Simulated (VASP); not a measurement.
# MgO2 (Pa-3) in VASP: notebook

Runs on MgO2. Level: PBE. Tasks: single point.

All numbers are computed with VASP 6.6.1; they aren't measurements. Logs are shortened: lines on timing, memory, paths and dates and some standing lists are left out, and cuts for length are marked.

## Step 1: The structure

The structure is cubic, space group Pa-3 (No. 205). Conventional cell: a = 4.895 Å, b = 4.895 Å, c = 4.895 Å, α = 90.00°, β = 90.00°, γ = 90.00°. Mg (site symmetry -3) is surrounded by 6 O at 2.11 Å. O (site symmetry 3) is surrounded by 1 O at 1.50 Å.

The cell is a database's computed one.

## Step 2: Single point, PBE

The input, INCAR:

```
SYSTEM = MgO2
  PREC = Accurate
  ENCUT = 520
  EDIFF = 1E-6
  ISMEAR = 0
  SIGMA = 0.02
  LREAL = .False.
  LASPH = .True.
  NELM = 100
  ALGO = Normal
  ISIF = 2
  LWAVE = .False.
  LCHARG = .False.
  GGA = PE
  NBANDS = 40
```

The input, KPOINTS:

```
Automatic mesh
0
Gamma
  6 6 6
  0 0 0
```

The input, POSCAR:

```
MgO2
1.0
    4.8949360929      0.0000000000      0.0000000000
    0.0000000000      4.8949360929      0.0000000000
    0.0000000000      0.0000000000      4.8949360929
Mg O
4 8
Direct
    0.0000000000      0.5000000000      0.5000000000
    0.5000000000      0.5000000000      0.0000000000
    0.5000000000      0.0000000000      0.5000000000
    0.0000000000      0.0000000000      0.0000000000
    0.4114909327      0.0885090673      0.9114909327
    0.0885090673      0.9114909327      0.4114909327
    0.9114909327      0.4114909327      0.0885090673
    0.5885090673      0.5885090673      0.5885090673
    0.4114909327      0.4114909327      0.4114909327
    0.0885090673      0.5885090673      0.9114909327
    0.9114909327      0.0885090673      0.5885090673
    0.5885090673      0.9114909327      0.0885090673
```

Potentials or basis: VASP PAW PBE potentials, release 64 (Mg, O).

Command:

```sh
cat potpaw_PBE.64/Mg/POTCAR potpaw_PBE.64/O/POTCAR > POTCAR
mpirun -np 1 vasp_std > vasp.out
```

OUTCAR:

```text
SYSTEM = MgO2
   PREC = Accurate
   ENCUT = 520
   EDIFF = 1E-6
   ISMEAR = 0
   LREAL = .False.
   LASPH = .True.
   NELM = 100
   ISIF = 2
   GGA = PE

 ion  position               nearest neighbor table
   1  0.000  0.500  0.500-   6 2.11   7 2.11   8 2.11   9 2.11  10 2.11  11 2.11   2 3.46   3 3.46
                             4 3.46   2 3.46   4 3.46   3 3.46   4 3.46   4 3.46   2 3.46   3 3.46
   2  0.500  0.500  0.000-   5 2.11   7 2.11   8 2.11   9 2.11  10 2.11  12 2.11   1 3.46   3 3.46
                             4 3.46   1 3.46   3 3.46   3 3.46   4 3.46   3 3.46   1 3.46   4 3.46
   3  0.500  0.000  0.500-   5 2.11   6 2.11   8 2.11   9 2.11  11 2.11  12 2.11   1 3.46   2 3.46
                             4 3.46   2 3.46   4 3.46   1 3.46   2 3.46   2 3.46   1 3.46   4 3.46
   4  0.000  0.000  0.000-   5 2.11   6 2.11   7 2.11  10 2.11  11 2.11  12 2.11   1 3.46   2 3.46
                             3 3.46   1 3.46   3 3.46   1 3.46   2 3.46   1 3.46   2 3.46   3 3.46
   5  0.411  0.089  0.911-  12 1.50   3 2.11   4 2.11   2 2.11
   6  0.089  0.911  0.411-  11 1.50   3 2.11   4 2.11   1 2.11
   7  0.911  0.411  0.089-  10 1.50   2 2.11   4 2.11   1 2.11
   8  0.589  0.589  0.589-   9 1.50   2 2.11   3 2.11   1 2.11
   9  0.411  0.411  0.411-   8 1.50   2 2.11   3 2.11   1 2.11
  10  0.089  0.589  0.911-   7 1.50   2 2.11   4 2.11   1 2.11
  11  0.911  0.089  0.589-   6 1.50   3 2.11   4 2.11   1 2.11
  12  0.589  0.911  0.089-   5 1.50   3 2.11   4 2.11   2 2.11

  LATTYP: Found a simple cubic cell.
 ALAT       =     4.8949360929

  Lattice vectors:

 A1 = (   4.8949360929,   0.0000000000,   0.0000000000)
 A2 = (   0.0000000000,   4.8949360929,   0.0000000000)
 A3 = (   0.0000000000,   0.0000000000,   4.8949360929)

Analysis of symmetry for initial positions (statically):
=====================================================================
 Subroutine PRICEL returns:
 Original cell was already a primitive cell.

 Routine SETGRP: Setting up the symmetry group for a
 simple cubic supercell.

 Subroutine GETGRP returns: Found 24 space group operations
 (whereof  6 operations were pure point group operations)
 out of a pool of 48 trial point group operations.

The static configuration has the point symmetry S_6 .
 The point group associated with its full space group is T_h .

Analysis of symmetry for dynamics (positions and initial velocities):
=====================================================================
 Subroutine PRICEL returns:
 Original cell was already a primitive cell.

 Routine SETGRP: Setting up the symmetry group for a
 simple cubic supercell.

 Subroutine GETGRP returns: Found 24 space group operations
 (whereof  6 operations were pure point group operations)
 out of a pool of 48 trial point group operations.

The dynamic configuration has the point symmetry S_6 .
 The point group associated with its full space group is T_h .

 Subroutine INISYM returns: Found 24 space group operations
 (whereof  6 operations are pure point group operations),
 and found     1 'primitive' translations

----------------------------------------------------------------------------------------

                                     Primitive cell

  volume of cell :     117.2846

  direct lattice vectors                    reciprocal lattice vectors
     4.894936093  0.000000000  0.000000000     0.204292759  0.000000000  0.000000000
     0.000000000  4.894936093  0.000000000     0.000000000  0.204292759  0.000000000
     0.000000000  0.000000000  4.894936093     0.000000000  0.000000000  0.204292759

  length of vectors
     4.894936093  4.894936093  4.894936093     0.204292759  0.204292759  0.204292759

  position of ions in fractional coordinates (direct lattice)
     0.000000000  0.500000000  0.500000000
     0.500000000  0.500000000  0.000000000
     0.500000000  0.000000000  0.500000000
     0.000000000  0.000000000  0.000000000
     0.411490933  0.088509067  0.911490933
     0.088509067  0.911490933  0.411490933
     0.911490933  0.411490933  0.088509067
     0.588509067  0.588509067  0.588509067
     0.411490933  0.411490933  0.411490933
     0.088509067  0.588509067  0.911490933
     0.911490933  0.088509067  0.588509067
     0.588509067  0.911490933  0.088509067

  ion indices of the primitive-cell ions
   primitive index   ion index
                 1           1
                 2           2
                 3           3
                 4           4
                 5           5
                 6           6
                 7           7
                 8           8
                 9           9
                10          10
                11          11
                12          12

----------------------------------------------------------------------------------------

 KPOINTS: Automatic mesh

Automatic generation of k-mesh.
 Grid dimensions read from file:
 generate k-points for:    6    6    6

 Generating k-lattice:

  Cartesian coordinates                     Fractional coordinates (reciprocal lattice)
     0.034048793  0.000000000  0.000000000     0.166666667  0.000000000  0.000000000
     0.000000000  0.034048793  0.000000000     0.000000000  0.166666667  0.000000000
     0.000000000  0.000000000  0.034048793     0.000000000  0.000000000  0.166666667

  Length of vectors
     0.034048793  0.034048793  0.034048793

  Shift w.r.t. Gamma in fractional coordinates (k-lattice)
     0.000000000  0.000000000  0.000000000

 Subroutine IBZKPT returns following result:
 ===========================================

 Found     24 irreducible k-points:

 Following reciprocal coordinates:
            Coordinates               Weight
  0.000000  0.000000  0.000000      1.000000
  0.166667  0.000000  0.000000      6.000000
  0.333333  0.000000  0.000000      6.000000
  0.500000  0.000000  0.000000      3.000000
  0.166667  0.166667  0.000000     12.000000
  0.333333  0.166667  0.000000     12.000000
[... 16 lines left out ...]
  0.500000  0.500000  0.333333      6.000000
  0.500000  0.500000  0.500000      1.000000
   k-points           NKPTS =     24   k-points in BZ     NKDIM =     24   number of bands    NBANDS=     40
   number of dos      NEDOS =    301   number of ions     NIONS =     12
   total plane-waves  NPLWV =  46656
   dimension x,y,z NGX =    36 NGY =   36 NGZ =   36
   dimension x,y,z NGXF=    72 NGYF=   72 NGZF=   72
   ions per type =               4   8
   NGX,Y,Z   is equivalent  to a cutoff of  12.23, 12.23, 12.23 a.u.
   NGXF,Y,Z  is equivalent  to a cutoff of  24.45, 24.45, 24.45 a.u.
 SYSTEM =  MgO2
   PREC   = accura    normal or accurate (medium, high low for compatibility)
   ISTART =      0    job   : 0-new  1-cont  2-samecut
   ICHARG =      2    charge: 1-file 2-atom 10-const
   ISPIN  =      1    spin polarized calculation?
   LNONCOLLINEAR =      F non collinear calculations
   LSORBIT =      F    spin-orbit coupling
   LASPH  =      T    aspherical Exc in radial PAW
   ENCUT  =  520.0 eV  38.22 Ry    6.18 a.u.   9.10  9.10  9.10*2*pi/ulx,y,z
   NELM   =    100;   NELMIN=  2; NELMDL= -5     # of ELM steps
   EDIFF  = 0.1E-05   stopping-criterion for ELM
   LREAL  =      F    real-space projection
   EDIFFG = 0.1E-04   stopping-criterion for IOM
   NSW    =      0    number of steps for IOM
   IBRION =     -1    ionic relax: 0-MD 1-quasi-New 2-CG
   NFREE  =      0    steps in history (QN), initial steepest desc. (CG)
   ISIF   =      2    stress and relaxation
   ISYM   =      2    0-nonsym 1-usesym 2-fastsym
   POTIM  = 0.5000    time-step for ionic-motion
   TEBEG  =    0.0;   TEEND  =   0.0 temperature during run
   PSTRESS=    0.0 pullay stress
   NELECT =      56.0000    total number of electrons
   NUPDOWN=      -1.0000    fix difference up-down
   EMIN   =  10.00;   EMAX   =-10.00  energy-range for DOS
   EFERMI =   0.00;   METHOD = LEGACY
   ISMEAR =     0;   SIGMA  =   0.02  broadening in eV -4-tet -1-fermi 0-gaus
   EFERMI_NEDOS =   21; number of points for ismear=-14 and -15
   IALGO  =     38    algorithm
   IMIX   =      4    mixing-type and parameters
     AMIX     =   0.40;   BMIX     =  1.00
     AMIX_MAG =   1.60;   BMIX_MAG =  1.00
  volume/ion in A,a.u.               =       9.77        65.96
  Fermi-wavevector in a.u.,A,eV,Ry     =   1.279550  2.417998 22.276102  1.637247
  Thomas-Fermi vector in A             =   2.412029
   LORBIT       =      0    0 simple, 1 ext, 2 COOP (PROOUT), +10 PAW based schemes
   GGA     = PE    functional components
   LHFCALC =     F    Hartree Fock is set to
   AEXX    =    0.0000 exact exchange contribution
   IVDW    =     0    specifies the selected vdW correction
   LEPSILON=     F    determine dielectric tensor
   LRPA    =     F    only Hartree local field effects (RPA)
 non-spin polarized calculation
 Gauss-broadening in eV      SIGMA  =   0.02
  energy-cutoff  :      520.00
  volume of cell :      117.28
 maximum number of plane-waves:      3184
   NGX = 19   NGY = 19   NGZ = 19

 number of electron      56.0000036 magnetization

 Free energy of the ion-electron system (eV)
  ---------------------------------------------------
  ext. energy  EPLUGINS =         0.00000000
  ---------------------------------------------------
  free energy    TOTEN  =       -66.27778808 eV

  energy without entropy =      -66.27778808  energy(sigma->0) =      -66.27778808

 E-fermi :   2.8010     XC(G=0): -10.5799

 val. band max:        2.6728723431   @ k =   0.0000   0.0000   0.0000
 cond. band min:       6.5181394776   @ k =   0.3333   0.1667   0.1667
 fundamental gap:      3.8452671345
 Fermi energy:         2.8010112384

 k-point     1 :       0.0000    0.0000    0.0000
  band No.  band energies     occupation
      1     -18.2926      2.00000
      2     -17.5635      2.00000
      3     -17.5635      2.00000
      4     -17.5635      2.00000
      5     -12.0226      2.00000
      6     -12.0226      2.00000
[... 32 lines left out ...]
     39      14.0113      0.00000
[... 988 lines left out ...]
     39      13.5271      0.00000
     40      13.5271      0.00000

------------------------ aborting loop because EDIFF is reached ----------------------------------------

  FORCE on cell =-STRESS in cart. coord.  units (eV):
  Direction    XX          YY          ZZ          XY          YZ          ZX
  --------------------------------------------------------------------------------------
  -------------------------------------------------------------------------------------
  Total       -0.1859118     -0.1859118     -0.1859118     -0.0000000      0.0000000      0.0000000
  in kB       -2.5396650     -2.5396650     -2.5396650     -0.0000000      0.0000000      0.0000000
  external PRESSURE =      -2.5396650 kB  Pullay stress =       0.0000000 kB

 VOLUME and BASIS-vectors are now :
 -----------------------------------------------------------------------------
  energy-cutoff  :      520.00
  volume of cell :      117.28
      direct lattice vectors                 reciprocal lattice vectors
     4.894936093  0.000000000  0.000000000     0.204292759  0.000000000  0.000000000
     0.000000000  4.894936093  0.000000000     0.000000000  0.204292759  0.000000000
     0.000000000  0.000000000  4.894936093     0.000000000  0.000000000  0.204292759

 POSITION                                       TOTAL-FORCE (eV/Angst)
 -----------------------------------------------------------------------------------
      0.00000      2.44747      2.44747        -0.000000      0.000000     -0.000000
      2.44747      2.44747      0.00000        -0.000000      0.000000     -0.000000
      2.44747      0.00000      2.44747        -0.000000      0.000000     -0.000000
      0.00000      0.00000      0.00000        -0.000000      0.000000     -0.000000
      2.01422      0.43325      4.46169        -0.094517      0.094517     -0.094517
      0.43325      4.46169      2.01422         0.094517     -0.094517     -0.094517
      4.46169      2.01422      0.43325        -0.094517     -0.094517      0.094517
      2.88071      2.88071      2.88071         0.094517      0.094517      0.094517
      2.01422      2.01422      2.01422        -0.094517     -0.094517     -0.094517
      0.43325      2.88071      4.46169         0.094517      0.094517     -0.094517
      4.46169      0.43325      2.88071        -0.094517      0.094517      0.094517
      2.88071      4.46169      0.43325         0.094517     -0.094517      0.094517
 -----------------------------------------------------------------------------------
    total drift:                                0.000000      0.000000     -0.000000

  FREE ENERGIE OF THE ION-ELECTRON SYSTEM (eV)
  ---------------------------------------------------
  free  energy   TOTEN  =       -66.2777880752 eV

  energy  without entropy=      -66.2777880752  energy(sigma->0) =      -66.27778808
```

Run time: 40 s. Hardware: 1 thread of Intel Xeon 6975P-C (Granite Rapids), shared host; peak memory 0.25 GiB.

What came out:

```yaml
Free_energy: -66.2778 eV
Pressure: -0.3 GPa
Largest_force: 0.164 eV/Å
Band_gap_on_the_k_mesh: 3.85 eV, indirect (least direct gap 3.95 eV)
```

Forces in eV/Å, atoms in the order of the input:
```
Mg   0.000  0.000  0.000
Mg   0.000  0.000  0.000
Mg   0.000  0.000  0.000
Mg   0.000  0.000  0.000
O   -0.095  0.095 -0.095
O    0.095 -0.095 -0.095
O   -0.095 -0.095  0.095
O    0.095  0.095  0.095
O   -0.095 -0.095 -0.095
O    0.095  0.095 -0.095
O   -0.095  0.095  0.095
O    0.095 -0.095  0.095
```

Levels at points of the mesh, in eV from the valence-band top:
```
           k point  band 24  band 25  band 26  band 27  band 28  band 29  band 30  band 31  band 32  band 33
(0.00, 0.00, 0.00)    -0.46    -0.46    -0.46     0.00     0.00     4.47     4.47     4.47     4.53     6.13
(0.50, 0.00, 0.00)    -0.84    -0.68    -0.68    -0.12    -0.12     3.90     3.90     4.37     4.37     8.43
(0.50, 0.50, 0.00)    -0.65    -0.48    -0.48    -0.48    -0.48     4.13     4.13     4.13     4.13     9.24
(0.50, 0.50, 0.50)    -0.71    -0.54    -0.54    -0.54    -0.54     4.43     4.43     4.43     4.43     9.18
```

A k mesh can miss the band edges. As with any semilocal functional, this PBE gap is likely too small.

## Step 3: Single point, PBE

The input, INCAR:

```
SYSTEM = MgO2
ALGO = Fast
EDIFF = 1E-6
ENCUT = 520
GGA = PE
ISIF = 2
ISMEAR = 0
LASPH = .True.
LCHARG = .False.
LREAL = .False.
LWAVE = .False.
NBANDS = 40
NELM = 80
PREC = Accurate
SIGMA = 0.02
```

The input, KPOINTS:

```
k-points
0
Gamma
  6 6 6
  0 0 0
```

POSCAR is that of step 2.

Potentials or basis: VASP PAW PBE potentials, release 64 (Mg, O).

Command:

```sh
cat potpaw_PBE.64/Mg/POTCAR potpaw_PBE.64/O/POTCAR > POTCAR
mpirun -np 1 vasp_std > vasp.out
```

Wall time 44 s (1 thread of Intel Xeon 6975P-C (Granite Rapids), shared host); peak memory 0.24 GiB.

The run converged. Its results:

* Free energy: -66.2778 eV
* Pressure: -0.3 GPa
* Largest force: 0.164 eV/Å
* Band gap on the k mesh: 3.85 eV, indirect (least direct gap 3.95 eV)

Forces in eV/Å, atoms in the order of the input:
```
Mg   0.000  0.000  0.000
Mg   0.000  0.000  0.000
Mg   0.000  0.000  0.000
Mg   0.000  0.000  0.000
O   -0.094  0.094 -0.094
O    0.094 -0.094 -0.094
O   -0.094 -0.094  0.094
O    0.094  0.094  0.094
O   -0.094 -0.094 -0.094
O    0.094  0.094 -0.094
O   -0.094  0.094  0.094
O    0.094 -0.094  0.094
```

Levels at points of the mesh, in eV from the valence-band top:
| k point | band 26 | band 27 | band 28 | band 29 | band 30 | band 31 |
| --- | --- | --- | --- | --- | --- | --- |
| (0.00, 0.00, 0.00) | -0.46 | 0.00 | 0.00 | 4.47 | 4.47 | 4.47 |
| (0.50, 0.00, 0.00) | -0.68 | -0.12 | -0.12 | 3.90 | 3.90 | 4.37 |
| (0.50, 0.50, 0.00) | -0.48 | -0.48 | -0.48 | 4.13 | 4.13 | 4.13 |
| (0.50, 0.50, 0.50) | -0.54 | -0.54 | -0.54 | 4.43 | 4.43 | 4.43 |

## Step 4: Single point, PBE

The input, INCAR:

```
SYSTEM = MgO2
  ALGO = Fast
  EDIFF = 1E-6
  ENCUT = 520
  GGA = PE
  ISIF = 2
  ISMEAR = 0
  LASPH = .True.
  LCHARG = .False.
  LREAL = .False.
  LWAVE = .False.
  NBANDS = 40
  NELM = 100
  PREC = Accurate
  SIGMA = 0.02
```

KPOINTS is that of step 3.

Edit POSCAR of step 3 so:

```diff
@@ -2,5 +2,5 @@
 1.0
-    4.8949360929      0.0000000000      0.0000000000
-    0.0000000000      4.8949360929      0.0000000000
-    0.0000000000      0.0000000000      4.8949360929
+    4.8949360851      0.0000000000      0.0000000000
+    0.0000000000      4.8949360851      0.0000000000
+    0.0000000000      0.0000000000      4.8949360851
 Mg O
```

Command:

```sh
cat potpaw_PBE.64/Mg/POTCAR potpaw_PBE.64/O/POTCAR > POTCAR
mpirun -np 1 vasp_std > vasp.out
```

Run time: 2.3 min. Hardware: 1 thread of Intel Xeon Platinum 8259CL at 2.50GHz (Skylake/Cascade Lake), shared host; peak memory 0.25 GiB.

It converged, with:

```
Free energy            : -66.2778 eV
Pressure               : -0.3 GPa
Largest force          : 0.164 eV/Å
Band gap on the k mesh : 3.85 eV, indirect (least direct gap 3.95 eV)
```

Forces in eV/Å, atoms in the order of the input:
```
Mg   0.000  0.000  0.000
Mg   0.000  0.000  0.000
Mg   0.000  0.000  0.000
Mg   0.000  0.000  0.000
O   -0.094  0.094 -0.094
O    0.094 -0.094 -0.094
O   -0.094 -0.094  0.094
O    0.094  0.094  0.094
O   -0.094 -0.094 -0.094
O    0.094  0.094 -0.094
O   -0.094  0.094  0.094
O    0.094 -0.094  0.094
```

Levels at points of the mesh, in eV from the valence-band top:
| k point | band 26 | band 27 | band 28 | band 29 | band 30 | band 31 |
| --- | --- | --- | --- | --- | --- | --- |
| (0.00, 0.00, 0.00) | -0.46 | 0.00 | 0.00 | 4.47 | 4.47 | 4.47 |
| (0.50, 0.00, 0.00) | -0.68 | -0.12 | -0.12 | 3.90 | 3.90 | 4.37 |
| (0.50, 0.50, 0.00) | -0.48 | -0.48 | -0.48 | 4.13 | 4.13 | 4.13 |
| (0.50, 0.50, 0.50) | -0.54 | -0.54 | -0.54 | 4.43 | 4.43 | 4.43 |
